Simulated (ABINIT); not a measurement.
Input of an ABINIT 10.8.3 (patched build) run:

File run.abi:

```
ndtset 7
getwfk -1
scalecart1 3*0.9795861087
scalecart2 3*0.9864848297
scalecart3 3*0.9932883884
scalecart4 3*1.0000000000
scalecart5 3*1.0066227096
scalecart6 3*1.0131594038
scalecart7 3*1.0196128224

pp_dirpath "./"
pseudos "Te.GGA_PBE-JTH.xml, In.GGA_PBE-JTH.xml"

acell 8.231227049 8.231227049 8.231227049
rprim
     0.0000000000     0.7071067812     0.7071067812
     0.7071067812     0.0000000000     0.7071067812
     0.7071067812     0.7071067812     0.0000000000
ntypat 2
znucl 52 49
natom 2
typat 1 2
xred
     0.5000000000     0.5000000000     0.5000000000
     0.0000000000     0.0000000000     0.0000000000

ecut 17.0
pawecutdg 34.0

kptopt 1
ngkpt 8 8 8
nshiftk 1
shiftk 0.0 0.0 0.0

ixc -106131

nband 14
occopt 3
tsmear 0.05 eV

nstep 100
tolvrs 1.0e-9

iomode 3
prtwf 1
prtden 0
prteig 0
prtebands 0
enunit 2
```

Potentials or basis: JTH PAW PBE v2.0.

Run with:

```bash
$ abinit run.abi > log 2>&1
```

Q: Estimate the equilibrium volume.

A: 33.74 Å³/atom (rough: see the caveat).

Q: Estimate the bulk modulus.

A: 37 GPa (rough).

Energy against volume, from the lowest point:
| volume (Å³/atom) | energy (meV/atom) |
| --- | --- |
| 27.465 | 157.06 |
| 28.049 | 118.53 |
| 28.634 | 85.87 |
| 29.218 | 57.90 |
| 29.802 | 34.49 |
| 30.387 | 15.29 |
| 30.971 | 0.00 |

Caveat: the cutoff is too short for stress, so the log's stress isn't used; pressures at fixed basis lie under the slope of the energies; the minimum lies near or beyond the end of the volumes run; the PAW data sets were made with another functional, which shifts forces and pressure a little. The run has no spin-orbit coupling, so splittings on Te are missing.

The BLYP equation of state behind this (2 atoms in its input) took 1.9 min on one thread of Arm Neoverse V1. The host was shared, so the time is rough.
